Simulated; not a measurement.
## CrSe: a prediction, then the measurements

These are results of DFT r2SCAN, scalar-relativistic, plane waves, PAW, not measurements.

Plane waves to 500 eV, a k mesh through Γ of 12×12×8 on the computed 4-atom cell and Gaussian smearing (0.10 eV); collinear spin from starting moments 4.08 4.08 -0.11 -0.11 μB.

Relaxed structure, symmetry kept:

```
Cr Se
1.0
     3.77942    0.00000    0.00000
    -1.88971    3.27308    0.00000
     0.00000    0.00000    6.22697
Cr Se
2 2
Direct
  0.00000 0.00000 0.00000
  0.00000 0.00000 0.50000
  0.33333 0.66667 0.25000
  0.66667 0.33333 0.75000
```

| Property | Result |
| --- | --- |
| Space group | P6_3/mmc (No. 194) |
| Volume per atom | 19.26 Å³ |
| Formation energy from the elements' standard states (uncorrected) | -0.685 eV/atom |
| Generalised Kohn–Sham band gap | none (metal) |
| Density of states at the Fermi level | 0.82 states/eV per cell |
| Löwdin character within 0.5 eV of the Fermi level | Cr 3d 61 %, Se 4p 29 % |
| Bader charges (e) | Cr (2 in the cell) 1.08, Se (2 in the cell) -1.08 |
| Total moment | 8.00 μB per cell |
| Site moments (μB; atoms counted from 1 over the whole cell) | Cr (atom 1) 3.71, Cr (atom 2) 3.71, Se (atom 3) -0.10, Se (atom 4) -0.10 |

The state reached may not be the lowest one. Moments started parallel, and an antiferromagnetic order may lie lower.

Only this magnetic start was tried.

**Experimental background.**

“Non-coplanar spin structure in a metallic thin film of triangular lattice antiferromagnet CrSe”, 2024, arxiv:2403.17408 quotes, for a bulk crystal of CrSe: lattice constant c 6.03 Å.

Against the measured lattice constant c of CrSe, 6.03 Å (quoted in the paper above), the calculated 6.227 Å is off by +3.3 %. The measured value has few digits, which limits the comparison. The calculation is for 0 K without zero-point motion. The calculated magnetic order may not be the real one, and cell, gap and energy hang on it, so these differences aren't the functional's alone.

Cost: 1 run of about 2.5 core-minutes, on Arm Neoverse V2 (shared hosts).